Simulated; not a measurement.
## Calculated 17O NMR of the central transition for SnO2

Cell: a computed structure from the Materials Project (it need not be an observed phase), taken as it stands.

```xyz
12
Lattice="-3.2489 3.4145 3.4140 3.2489 -3.4145 3.4140 3.2489 3.4145 -3.4140" Properties=species:S:1:pos:R:3 pbc="T T T"
Sn    0.0000    5.1217    1.6824
Sn    3.2489   -1.7072    1.7316
Sn    1.6244    1.7072    1.7070
Sn   -1.6244    1.7072    1.7070
O     1.6421    1.7072   -0.3858
O     3.2489    3.0287    1.7347
O     4.8557    1.7072   -0.3858
O     3.2489    0.3858    1.7347
O     0.0000    3.0287    1.6793
O     0.0000    0.3858    1.6793
O    -1.6068    1.7072    3.7998
O     1.6068    1.7072    3.7998
```

Atoms are numbered from 1 in the order listed; like atoms form one site, named after its first atom.

Computed with an electronic-structure code: DFT, PBE, plane waves and PAW, scalar-relativistic, 420 eV cutoff, Γ-centred 5×5×5 k-points, Fermi–Dirac smearing 0.02 eV.

17O has I = 5/2 and Q = -25.58 mb (Pyykkö 2018); at 21.1 T its Larmor frequency is ν₀ = 121.8 MHz. Only the quadrupole interaction is simulated: positions count from each site's isotropic chemical shift, and J coupling is left out, as are shift anisotropy and dipolar coupling, which fast spinning averages.

Question: Simulate the second-order pattern (fast magic-angle spinning, Gaussian broadening 0.1 kHz) of site O (3 Sn at 2.09–2.10 Å).

Answer: The calculation gives C_Q = 6.99 MHz and η = 0.13, so ν_Q = 1.05 MHz and the centre of gravity lies at -19.9 ppm (-2.42 kHz).

offset (kHz), height and a bar:
```
   -6.297          0 
   -6.104          1 
   -5.911          6 ##
   -5.718          6 ##
   -5.525          6 ##
   -5.332          6 ##
   -5.140          6 ##
   -4.947          7 ##
   -4.754          7 ##
   -4.561          7 ##
   -4.368          7 ##
   -4.175          8 ##
   -3.982         29 #########
   -3.790         57 #################
   -3.597         85 #########################
   -3.404         62 ##################
   -3.211         51 ###############
   -3.018         46 ##############
   -2.825         44 #############
   -2.633         43 #############
   -2.440         43 #############
   -2.247         43 #############
   -2.054         45 #############
   -1.861         47 ##############
   -1.668         51 ###############
   -1.475         58 #################
   -1.283         72 ######################
   -1.090        100 ##############################
   -0.897         72 ######################
   -0.704         47 ##############
   -0.511          1 
   -0.318          0
```

At O V_zz stands upright on the plane through its three neighbours (within 1°).

Without spin–orbit coupling (the program notes it for Sn) the gradients can shift by some per cent, and by up to a factor of two, as the program warns.

The run behind this (12 atoms in its input) took 21 s of wall time on one thread of Arm Neoverse V2. The command was `dft run input.yaml --threads 1 --pin off --max-ram 2560MiB --backend cpu --events-out ev --progress --plain --runs-dir out`. The host was shared, so the time is rough. The program was a development build.
